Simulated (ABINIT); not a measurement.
Here is an ABINIT 10.8.3 (patched build) calculation.

Contents of run.abi:

```
pp_dirpath "./"
pseudos "Sn.GGA_PBE-JTH.xml, Mn.GGA_PBE-JTH.xml"

structure "poscar:POSCAR"
natom 6

ecut 26.0
pawecutdg 48.0
pawxcdev 0

kptopt 1
ngkpt 6 6 6
nshiftk 1
shiftk 0.0 0.0 0.0

ixc 11

nband 54
occopt 3
tsmear 0.05 eV

nsppol 2
spinat
     0.0000000000     0.0000000000     0.0000000000
     0.0000000000     0.0000000000     0.0000000000
     0.0000000000     0.0000000000     0.0000000000
     0.0000000000     0.0000000000     0.0000000000
     0.0000000000     0.0000000000     4.0000000000
     0.0000000000     0.0000000000     4.0000000000

nstep 100
tolvrs 1.0e-9

iomode 3
prtwf 0
prtden 0
prteig 0
prtebands 0
enunit 2
```

Contents of POSCAR:

```
MnSn2
1.0
   -3.3295000000      3.3295000000      2.7235000000
    3.3295000000     -3.3295000000      2.7235000000
    3.3295000000      3.3295000000     -2.7235000000
Sn Mn
4 2
Direct
    0.8377000000      0.6623000000      0.5000000000  Sn
    0.3377000000      0.8377000000      0.1754000000  Sn
    0.1623000000      0.3377000000      0.5000000000  Sn
    0.6623000000      0.1623000000      0.8246000000  Sn
    0.7500000000      0.7500000000      0.0000000000  Mn
    0.2500000000      0.2500000000      0.0000000000  Mn
```

Potentials or basis: JTH PAW PBE v2.0.

Launch:

```sh
$ mpirun --bind-to none -np 4 abinit run.abi > log 2>&1
```

(1) Estimate the largest force.

(2) Predict the band gap on the k mesh.

(3) Predict the pressure.

Answers

(1) 0.156 eV/Å.

(2) none (metal or under the smearing width).

(3) -1.2 GPa.

The PBE single point behind this (6 atoms in its input) needed 6.7 min of wall time on 4 MPI ranks of Arm Neoverse V2. The host was shared, so the time is rough.
